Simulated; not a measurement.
Theory: DFT PBE, scalar-relativistic, plane waves, PAW. Settings: cutoff 420 eV, Γ-centred meshes spaced at most about 0.3 Å⁻¹, and about 0.25 Å⁻¹ or finer for metals (2π included), Gaussian smearing. No spin polarisation.

All energies are static (0 K, no zero-point motion).

Two relaxed structures of TiS2:

A.

```yaml
crystal:
  lattice:
    - [2.95669, -1.70706, 0.00000]
    - [2.95669, 1.70706, 0.00000]
    - [-2.21794, 0.00000, 17.66954]
  atoms:
    - { symbol: Ti, position: [0.43056, 0.43056, 0.81371] }
    - { symbol: Ti, position: [0.56944, 0.56944, 0.18629] }
    - { symbol: S, position: [0.06667, 0.06667, 0.73333] }
    - { symbol: S, position: [0.93333, 0.93333, 0.26667] }
    - { symbol: S, position: [0.79362, 0.79362, 0.89403] }
    - { symbol: S, position: [0.20638, 0.20638, 0.10597] }
```

B.

```yaml
crystal:
  lattice:
    - [1.70791, 0.98606, 6.86688]
    - [-1.70791, 0.98606, 6.86688]
    - [0.00000, -1.97212, 6.86688]
  atoms:
    - { symbol: Ti, position: [0.00000, 0.00000, 0.00000] }
    - { symbol: S, position: [0.73552, 0.73552, 0.73552] }
    - { symbol: S, position: [0.26449, 0.26449, 0.26449] }
```

Problem. Which is lower in energy, and by how much?

Solution. They are level within the accuracy (1 meV/atom apart, with B the lower in these runs). A has space group C2/m (No. 12), 29.7 Å³/atom and no gap on its mesh; B has the cadmium chloride type, space group R-3m (No. 166), 23.1 Å³/atom and no gap. Counting S atoms around Ti (those within 1.25 times the shortest such distance or 1.15 times the sum of covalent radii), A and B both have Ti 6. Origin: A, reached from a Materials Project cell; B, invented. The lowest form computed isn't among them: it has the cadmium iodide type, space group P-3m1 (No. 164), 22.1 Å³/atom, is reached from a cell as deposited in COD and lies under 1 meV/atom below the best shown.

The k mesh leaves some 4 meV/atom of noise in the energy of each metallic cell. Weakly bound directions are ill-defined at this level, which has no dispersion term (C2/m, R-3m), and this can change margins and order among such cells. The zero gap of C2/m, R-3m may come from the functional, which often closes small gaps. Cells relaxed within their symmetry can be saddle points. Some types were kept out of the candidates beforehand, so the set may lack a known form.
